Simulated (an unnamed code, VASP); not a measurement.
# TiNi: VASP beside the unnamed code

File INCAR:

```
  PREC = Accurate
  ENCUT = 520
  EDIFF = 1E-6
  ISMEAR = 0
  SIGMA = 0.1
  LREAL = False
  LASPH = True
  NELM = 150
  ALGO = Normal
  ISIF = 2
  LWAVE = False
  LCHARG = False
  ISPIN = 2
  MAGMOM = 0 2
  LORBIT = 11
  LMAXMIX = 4
  GGA = PS
  NBANDS = 22
```

KPOINTS

```
Automatic mesh
0
Gamma
  6 6 6
```

File POSCAR:

```
TiNi
1.0
    3.0150000000      0.0000000000      0.0000000000
    0.0000000000      3.0150000000      0.0000000000
    0.0000000000      0.0000000000      3.0150000000
Ti Ni
1 1
Direct
    0.5000000000      0.5000000000      0.5000000000
    0.0000000000      0.0000000000      0.0000000000
```

Input for the unnamed code:

```yaml
crystal:
  lattice:
    - [3.015, 0.0, 0.0]
    - [0.0, 3.015, 0.0]
    - [0.0, 0.0, 3.015]
  atoms:
    - { symbol: Ti, position: [0.5, 0.5, 0.5] }
    - { symbol: Ni, position: [0.0, 0.0, 0.0], spin: 2.0 }
basis:
  ecutwfc: 420
kpoints:
  mp_grid: { grid: [6, 6, 6] }
hamiltonian:
  xc: pbesol
scf:
  occupations: { method: gaussian, width: 0.1 }
  lower_state_search: "off"
output:
  forces: true
  stress: true
  eigenvalues: true
  populations: true
magnetization:
  spin_polarized: true
```

Alike in both runs: task single point; functional PBEsol; k mesh 6 × 6 × 6; occupations gaussian, width 0.1 eV; collinear spin.

|  | VASP | unnamed code |
| --- | --- | --- |
| version | VASP 6.6.1 | unnamed code |
| potentials or method | VASP PAW PBE potentials, release 64 (Ti_sv, Ni) | scalar-relativistic, plane waves, PAW |
| plane-wave cutoff (eV) | 520 | 420 |
| valence electrons in the cell | 22 | 30 |

```csv
,VASP,unnamed code,unnamed code less VASP
gap on the k mesh at the Fermi level (eV),none,none,-
pressure (GPa),-6.9,-6.9,-0.02
net moment per atom (μB),0.30,0.30,0.000
size of the moment on the site where the two differ most (μB),0.30,0.28,-0.021
```

Site moments also hang on the region over which each program counts them. A gap of «none» marks a metal or a gap that the smearing closes. The functional is the same, so the differences come from potentials, cutoffs and numerics. The two sets of potentials don't hold the same shells in valence.

Caveats: the PAW data sets were made with another functional, which shifts forces and pressure a little (VASP).
